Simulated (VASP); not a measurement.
Wanted: the native input for a VASP 6.6.1 run.

```
Task                   : single point
Functional             : PBE
Potentials or basis    : VASP PAW PBE potentials, release 64 (Hg, Pt)
Cutoff                 : 520 eV
k mesh                 : 8 × 8 × 6
Occupations            : fermi-dirac, width 0.1 eV
Spin                   : no spin polarisation
Dipole correction      : no
Further INCAR settings : ALGO = Fast; EDIFF = 1e-06; NBANDS = 18
```

The structure of HgPt lies in POSCAR:

```
HgPt
1.0
    3.0100965887      0.0000000000      0.0000000000
    0.0000000000      3.0100965887      0.0000000000
    0.0000000000      0.0000000000      3.8753347196
Hg Pt
1 1
Direct
    0.0000000000      0.0000000000      0.0000000000
    0.5000000000      0.5000000000      0.5000000000
```

The input as run:

INCAR

```
  PREC = Accurate
  ENCUT = 520
  EDIFF = 1E-6
  ISMEAR = -1
  SIGMA = 0.1
  LREAL = False
  LASPH = True
  NELM = 100
  ALGO = Fast
  ISIF = 2
  LWAVE = False
  LCHARG = False
  GGA = PE
  NBANDS = 18
```

KPOINTS

```
Automatic mesh
0
Gamma
  8 8 6
```

Potentials or basis: VASP PAW PBE potentials, release 64 (Hg, Pt).

Command:

```sh
$ cat potpaw_PBE.64/Hg/POTCAR potpaw_PBE.64/Pt/POTCAR > POTCAR
$ mpirun -np 1 vasp_std > vasp.out
```

It gave:

```json
{
 "Pressure": "5.5 GPa",
 "Band gap on the k mesh": "none (metal or under the smearing width)"
}
```

It took 15 s on 1 thread of Intel(R) Xeon(R) 6975P-C (Granite Rapids), on a shared host, peak memory 0.16 GiB.
